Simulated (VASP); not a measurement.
A calculation with VASP 6.6.1 of PbO (Litharge) (ASE script, structure from a POSCAR):

run.py

```python
from ase.calculators.vasp import Vasp
from ase.dft.bandgap import bandgap
from ase.io import read

atoms = read('POSCAR')
calc = Vasp(
    directory='calc',
    xc='pbe',
    pp='PBE',
    setups='minimal',
    prec='Accurate',
    encut=500,
    ediff=1e-06,
    ismear=0,
    sigma=0.05,
    lreal=False,
    lasph=True,
    nelm=80,
    algo='Fast',
    isif=2,
    lwave=False,
    lcharg=True,
    lelf=True,
    lvhar=True,
    kpts=[7, 7, 6],
    gamma=True,
)
atoms.calc = calc

print('energy (eV):', atoms.get_potential_energy())
print('free energy (eV):', atoms.get_potential_energy(force_consistent=True))
print('forces (eV/A):')
print(atoms.get_forces())
print('stress (eV/A^3, Voigt):', atoms.get_stress())
print('Fermi level (eV):', calc.get_fermi_level())
gap, top, bottom = bandgap(calc)
print('band gap (eV):', gap, 'from (spin, k, band)', top, 'to', bottom)
```

The input POSCAR:

```
PbO
1.0
    3.9900000000      0.0000000000      0.0000000000
    0.0000000000      3.9900000000      0.0000000000
    0.0000000000      0.0000000000      5.0100000000
Pb O
2 2
Direct
    0.5000000000      0.0000000000      0.7600000000
    0.0000000000      0.5000000000      0.2400000000
    0.5000000000      0.5000000000      0.0000000000
    0.0000000000      0.0000000000      0.0000000000
```

Potentials or basis: VASP PAW PBE potentials, release 64 (Pb, O).

Run with:

```bash
$ python run.py
```

**Question.** Write the same calculation in another form: native input, structure from a POSCAR.

**Answer.** As run:

INCAR

```
SYSTEM = PbO
ALGO     = Normal         ! electronic algorithm
EDIFF    = 1E-7           ! SCF threshold, eV
ENCUT    = 500            ! plane-wave cutoff, eV
GGA      = PE             ! functional
ISIF     = 2              ! what is computed and relaxed
ISMEAR   = 0              ! smearing method
LASPH    = .True.         ! aspherical terms in the spheres
LCHARG   = .False.        ! write CHGCAR
LREAL    = .False.        ! projectors in reciprocal space
LWAVE    = .False.        ! write WAVECAR
NBANDS   = 18             ! bands
NELM     = 100            ! most SCF steps
PREC     = Accurate       ! precision mode
SIGMA    = 0.05           ! smearing width, eV
```

Contents of KPOINTS:

```
k-points
0
Gamma
  7 7 6
  0 0 0
```

File POSCAR:

```
PbO
1.0
    3.9900000000      0.0000000000      0.0000000000
    0.0000000000      3.9900000000      0.0000000000
    0.0000000000      0.0000000000      5.0100000000
Pb O
2 2
Cartesian
    1.9950000000      0.0000000000      3.8076000000
    0.0000000000      1.9950000000      1.2024000000
    1.9950000000      1.9950000000      0.0000000000
    0.0000000000      0.0000000000      0.0000000000
```

Potentials or basis: VASP PAW PBE potentials, release 64 (Pb, O).

The run is started by

```console
$ cat potpaw_PBE.64/Pb/POTCAR potpaw_PBE.64/O/POTCAR > POTCAR
$ mpirun -np 1 vasp_std > vasp.out
```

Both were run:

|  | ASE script, structure from a POSCAR | native input, structure from a POSCAR |
| --- | --- | --- |
| Pressure | 2.4 GPa | 2.5 GPa |
| Largest force | 0.082 eV/Å | 0.082 eV/Å |
| Band gap on the k mesh | 1.39 eV, indirect (least direct gap 2.35 eV) | 1.39 eV, indirect (least direct gap 2.35 eV) |

Keys that steer only the numerical path or the files written may differ.

Caveat: spin-orbit coupling is left out, which as a rule narrows the gap of such compounds by several tenths of an eV; an odd mesh through Γ misses points on the zone boundary, where band edges often lie.

Run times: of two timed runs behind this (PBE single point; inputs of 4 atoms), the shorter took 38 s of wall time and the longer 54 s, on one MPI rank of Intel Xeon Platinum 8375C (Ice Lake). The hosts were shared with other jobs, which can slow a run.
